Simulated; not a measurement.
# Two states of MgCrF$_{6}$

```yaml
crystal:
  lattice:
    - [2.56101, 1.47860, 4.40768]
    - [-2.56101, 1.47860, 4.40768]
    - [0.00000, -2.95719, 4.40768]
  atoms:
    - { symbol: Cr, position: [0.00000, 0.00000, 0.00000] }
    - { symbol: F, position: [0.24500, 0.65500, 0.86000] }
    - { symbol: F, position: [0.86000, 0.24500, 0.65500] }
    - { symbol: F, position: [0.65500, 0.86000, 0.24500] }
    - { symbol: F, position: [0.75500, 0.34500, 0.14000] }
    - { symbol: F, position: [0.14000, 0.75500, 0.34500] }
    - { symbol: F, position: [0.34500, 0.14000, 0.75500] }
    - { symbol: Mg, position: [0.50000, 0.50000, 0.50000] }
```

Single point with r2SCAN, with U_eff = 5.69 eV on Cr d (all-electron-ortho-atomic projectors). Cutoff 500 eV, PAW datasets, 4×4×4 Γ-centred k mesh, fermi-dirac filling (width 0.0144 eV).

State A: Cr1 up (collinear spin). State B: no moments (no spin polarisation).

Which state is lower, and how do they differ?

State A is lower by 287.4 meV an atom at zero smearing.

| state | free energy (meV/atom) | largest moment in a small sphere (μB) | net moment (μB/cell) | gap on mesh (eV) | pressure (GPa) | largest force (eV/Å) |
| --- | --- | --- | --- | --- | --- | --- |
| A | 0.0 | 1.79 | 2.00 | 1.93 | -3.6 | 0.73 |
| B | 287.4 | 0.00 | 0.00 | 2.05 | -4.3 | 1.17 |

Origin: a database entry at a rescaled volume. Caveats: the state breaks the symmetry of the cell.

Timing: two timed runs behind this (inputs of 8 atoms) needed 2 min of wall time each, on one thread (processor not recorded). The program was a development build.
